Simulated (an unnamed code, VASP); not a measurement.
CaF2 (Fluorite): VASP beside the unnamed code

INCAR

```
SYSTEM = CaF2
PREC = Accurate
ENCUT = 600
EDIFF = 1E-7
ISMEAR = 0
SIGMA = 0.01
LREAL = .FALSE.
LASPH = .TRUE.
NELM = 80
ALGO = Normal
ISIF = 3
LWAVE = .FALSE.
LCHARG = .FALSE.
GGA = PS
IBRION = 2
NSW = 80
EDIFFG = -0.001
```

Contents of KPOINTS:

```
regular mesh
0
G
  8 8 8
  0 0 0
```

POSCAR

```
CaF2
1.0
    0.0000000000      2.7103819580      2.7103819580
    2.7103819580      0.0000000000      2.7103819580
    2.7103819580      2.7103819580      0.0000000000
Ca F
1 2
Direct
    0.0000000000      0.0000000000      0.0000000000
    0.2500000000      0.2500000000      0.2500000000
    0.7500000000      0.7500000000      0.7500000000
```

Input for the unnamed code:

```yaml
crystal:
  lattice:
    - [0.0, 2.7103819604, 2.7103819604]
    - [2.7103819604, 0.0, 2.7103819604]
    - [2.7103819604, 2.7103819604, 0.0]
  atoms:
    - { symbol: Ca, position: [0.0, 0.0, 0.0] }
    - { symbol: F, position: [0.25, 0.25, 0.25] }
    - { symbol: F, position: [0.75, 0.75, 0.75] }
basis:
  ecutwfc: 420
kpoints:
  mp_grid: { grid: [8, 8, 8] }
hamiltonian:
  xc: pbesol
scf:
  occupations: { method: fixed }
output:
  forces: true
  stress: true
  eigenvalues: true
relax:
  adjacent_minimum: "off"
  f_tol: 0.001
  max_steps: 60
  cell: { stress_tol: 0.01 }
```

Alike in both runs: task relaxation of cell and atoms; functional PBEsol; k mesh 8 × 8 × 8; no spin polarisation.

|  | VASP | unnamed code |
| --- | --- | --- |
| version | VASP 6.6.1 | unnamed code |
| potentials or method | VASP PAW PBE potentials, release 64 (Ca_sv, F) | scalar-relativistic, plane waves, PAW |
| plane-wave cutoff (eV) | 600 | 420 |
| occupations | gaussian, width 0.01 eV | fixed |
| valence electrons in the cell | 24 | 24 |

```tsv
	VASP	unnamed code	unnamed code less VASP
gap on the k mesh at the Fermi level, each at its own relaxed structure (eV)	7.21	7.25	+0.038
relaxed volume (Å³/atom)	13.31	13.27	-0.035
relaxed cell length with the largest relative difference (Å)	3.836	3.833	-0.0034
```

Caveats: the PAW data sets were made with another functional, which shifts forces and pressure a little (VASP). A k mesh can miss the band edges.
